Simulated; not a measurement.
# CaZn2Sb2 under strain

These are results of an electronic-structure code, DFT r2SCAN, scalar-relativistic, plane waves, PAW, not measurements. Settings: 500 eV cutoff, 12×12×6 k-mesh, Gaussian smearing of 0.01 eV, no spin polarisation.

Reference structure (relaxed):

```xyz
5
Lattice="4.4407 0.0000 0.0000 -2.2204 3.8458 0.0000 0.0000 0.0000 7.4629" Properties=species:S:1:pos:R:3 pbc="T T T"
Ca    0.0000    0.0000    0.0000
Zn    0.0000    2.5639    4.7179
Zn    2.2204    1.2819    2.7451
Sb    0.0000    2.5639    1.9322
Sb    2.2204    1.2819    5.5308
```

Deformation: biaxial strain in the a-b plane, with the length and tilt of c and the atoms relaxed, all within the symmetry that the strain leaves. Energies are extrapolated to zero smearing. Gaps are generalised Kohn–Sham gaps over the whole zone.

Spin-orbit coupling is left out, which matters for the bands and energies of heavy elements.

Question: Give the structure at -2.0 %.

Answer:
```xyz
5
Lattice="4.3519 0.0000 0.0000 -2.1760 3.7689 0.0000 0.0000 0.0000 7.5542" Properties=species:S:1:pos:R:3 pbc="T T T"
Ca    0.0000    0.0000    0.0000
Zn    0.0000    2.5126    4.7405
Zn    2.1760    1.2563    2.8138
Sb    0.0000    2.5126    1.9549
Sb    2.1760    1.2563    5.5993
```
Space group P-3m1 (164), 8.0 meV/atom over the relaxed crystal.

Cost: 11 of the runs behind this (inputs of 5 atoms) needed 49 s to 4.6 min of wall time each (median 3.5 min), on one thread of Intel Xeon at 2.7 GHz. Among them: r2SCAN single point, 49 s; r2SCAN cell relaxation (6 runs), 3.5 to 4.6 min each. This isn't a like-for-like benchmark. The hosts were shared, so the times are rough. The program was a development build.
